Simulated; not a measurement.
Runs of the program on NbAl3. Symmetry: I4/mmm, No. 139, tetragonal system. Conventional cell: a = 3.834 Å, b = 3.834 Å, c = 8.585 Å, α = 90.00°, β = 90.00°, γ = 90.00°. Nb (site symmetry 4/mmm) has 12 Al at 2.71 to 2.88 Å as nearest neighbours. Around Al (site symmetry -4m2) lie 8 Al at 2.71 to 2.88 Å and 4 Nb at 2.88 Å. Around Al (site symmetry 4/mmm) lie 4 Nb at 2.71 Å and 8 Al at 2.88 Å. The cell comes from a database or a generator and needn't be the stable form of this composition.

```tsv
task	level	cell	k mesh	cutoff (eV)	points for each segment of the path	mesh quality	gap on the mesh (eV)	pressure (GPa)	relaxed volume (Å³/atom)
band structure	LDA	as given	10 × 10 × 10	420	14	not flagged	none	(a)	-
relaxation of cell and atoms	LDA	relaxed	10 × 10 × 10	420	-	not flagged	none	0.0	15.31
band structure	HSE06	as given	5 × 5 × 5	420	4	coarse	none	-	-
relaxation of cell and atoms	BLYP+D4	relaxed	10 × 10 × 10	420	-	not flagged	none	0.0	15.61
```

Alike in all rows: potentials or basis built-in PAW; no spin polarisation; smearing fermi-dirac 0.05 eV.

Estimate the missing entries.

(a) -4.0.

Caveats: some runs use coarse meshes; the PAW data sets come from PBE, with cores solved anew for the run's functional, which leaves a small shift of forces and pressure; the plane-wave basis is chosen anew once the cell has moved, so the energies of steps on either side of that aren't comparable (some runs); the potentials were made for another functional, which shifts forces and pressure (some runs); pairwise dispersion overbinds metals, which lowers pressure and volume (some runs).

A k mesh can miss the band edges, and the runs leave out spin-orbit coupling on Nb.

A gap of «none» marks a metal or a gap under the smearing width.

Not every run made on this cell is shown here.

Wall-clock times with 4 atoms in the input: LDA band structure, 7.7 s on one thread; LDA cell relaxation, 19 s on one thread; BLYP+D4 cell relaxation, 21 s on one thread; HSE06 band structure, 87 s on one NVIDIA H100 GPU, with 2 threads. They ran on 1 to 2 threads of AMD EPYC 7R13 (Zen 3) or Intel Xeon at 2.3 GHz, plus one NVIDIA H100 GPU for one of the runs. Each time covers all that its run computed. The hosts were shared, and the program was a development build.
